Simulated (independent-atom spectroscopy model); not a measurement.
**Electron backscattering and penetration of Te₂Pt**

Material: Te₂Pt, density 10.261 g/cm³ (from a cell in the Crystallography Open Database). Simulated by single-scattering Monte Carlo in a thick homogeneous target (6000 tracks per energy, so values carry statistical noise): Dirac partial-wave elastic cross sections of free atoms and continuous slowing down by the Joy-Luo formula, without straggling or secondary electrons. Tracks are followed down to 3 % of the beam energy or 100 eV, whichever is larger.

Beam tilt 60° from the normal.

```
beam (keV)  backscatter coefficient  mean exit energy / beam energy  depth holding 99 % of tracks (nm)  median deposition depth (nm)  radius holding 90 % of exits (nm)
         7                     0.59                            0.80                                170                            44                                100
        10                     0.60                            0.81                                290                            76                                170
        25                     0.62                            0.83                               1300                           330                                680
```

Run: 0.66 s of CPU time on 1 thread of Intel(R) Xeon(R) Processor @ 2.60GHz (shared host), peak memory 0.87 GiB.
